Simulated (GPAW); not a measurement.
MgB2:

```
Mg B
1.0
     3.08500    0.00000    0.00000
    -1.54250    2.67169    0.00000
     0.00000    0.00000    3.52300
Mg B
1 2
Direct
  0.00000 0.00000 0.00000
  0.66667 0.33333 0.50000
  0.33333 0.66667 0.50000
```

- Program: GPAW 26.7.0
- Task: relaxation of cell and atoms
- Functional: PBEsol
- Dispersion: D3
- Potentials or basis: PAW data sets generated in the run's folder for this functional
- Cutoff: 800 eV
- Basis: pw
- k mesh: 7 × 7 × 6
- Occupations: fermi-dirac, width 0.05 eV
- Spin: no spin polarisation

At the start: pressure -6.2 GPa; volume 9.68 Å³/atom.

Task: How do energy, volume and symmetry change on relaxing?

Result: Over 7 steps the energy falls by 7.6 meV/atom and the volume is 9.29 Å³/atom (-4.0 %); space group P6/mmm (No. 191, to 0.05 Å).

Step by step:
```csv
step,energy change (eV),largest force (eV/Å),pressure (GPa),volume (Å³)
1,0.0000,0.0000,-6.23,29.04
2,-0.0057,0.0000,-5.47,28.88
3,-0.0225,0.0000,0.10,27.86
4,-0.0226,0.0000,-0.10,27.89
5,-0.0227,0.0000,-0.26,27.91
6,-0.0228,0.0000,-0.29,27.90
7,-0.0228,0.0000,-0.15,27.87
```

Final structure:
```
Mg B
1.0
     3.04307    0.00000    0.00000
    -1.52153    2.63537    0.00000
     0.00000    0.00000    3.47463
Mg B
1 2
Direct
  0.00000 0.00000 0.00000
  0.66667 0.33333 0.50000
  0.33333 0.66667 0.50000
```

Caveat: the real-space grid changes only in steps as the cell moves; pairwise dispersion overbinds metals, which lowers pressure and volume.

The PBEsol+D3 cell relaxation behind this (3 atoms in its input) took 39 s on one thread of Intel Xeon 6975P-C (Granite Rapids). The host was shared with other jobs, which can slow a run.
